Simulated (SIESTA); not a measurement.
# MnSe under changes of volume

One of the cells (24.642 Å³/atom); the others are scaled copies at fixed shape and fractional positions:

```xyz
2
Lattice="0.0000 2.9100 2.9100 2.9100 0.0000 2.9100 2.9100 2.9100 0.0000" Properties=species:S:1:pos:R:3 pbc="T T T"
Se    4.3650    4.3650    4.3650
Mn    0.0000    0.0000    0.0000
```

| Property | Result |
| --- | --- |
| Program | SIESTA 5.4.2 |
| Functional | LDA |
| Potentials or basis | PseudoDojo 0.4 standard (LDA files) |
| Basis | DZP (energy shift 0.003 Ry; two zetas on semicore shells) |
| Grid cutoff | 800 Ry |
| Energy shift | 0.003 Ry |
| k mesh | 6 × 6 × 6 |
| Occupations | fermi-dirac, width 0.05 eV |
| Spin | collinear spin, ferromagnetic start |
| Starting moments | [0.0, 4.0] μB |

```tsv
volume (Å³/atom)	energy over the lowest point (meV/atom)	pressure (GPa)	moment (μB per cell)
23.164	0.00	0.2	4.67
23.656	0.89	-1.0	4.71
24.149	5.66	-2.0	4.74
24.642	13.14	-2.8	4.79
25.135	?	?	?
25.628	33.75	-4.0	4.90
26.121	46.34	-4.6	4.94
```

Task: What does the run at 25.135 Å³/atom give?

Result: Energy over the lowest point 22.62 meV/atom; pressure -3.4 GPa; moment 4.84 μB per cell.

Worked out: A Birch-Murnaghan fit of order 3 (a polynomial in V^(-2/3)) to the other rows has its minimum at 23.28 Å³/atom with B0 = V·E''(V) = 64 GPa (rough, since the energies scatter). It gives 22.63 meV/atom at 25.135 Å³/atom, against the run's 22.62, and -dE/dV = -3.4 GPa, against -3.4. A parabola through the other rows of the moment, of slope 0.101 μB per Å³/atom there, gives 4.84 μB, against the run's 4.84.

Energies are extrapolated to zero smearing.

Caveats: short orbitals over semicore shells can move pressures by several GPa; the basis of atomic orbitals isn't converged, which shifts pressures, moduli and gaps; a cell with one magnetic atom can't hold antiferromagnetic order, which such compounds often take.

Time and hardware: 7 timed runs behind this (LDA single point; inputs of 2 atoms) took 77 s to 1.7 min of wall time each (median 86 s), on one thread of Intel Xeon Platinum 8175M (Skylake/Cascade Lake). Launch command of the longest: `siesta MnSe.fdf > MnSe.out 2>&1`. The hosts were shared with other jobs.
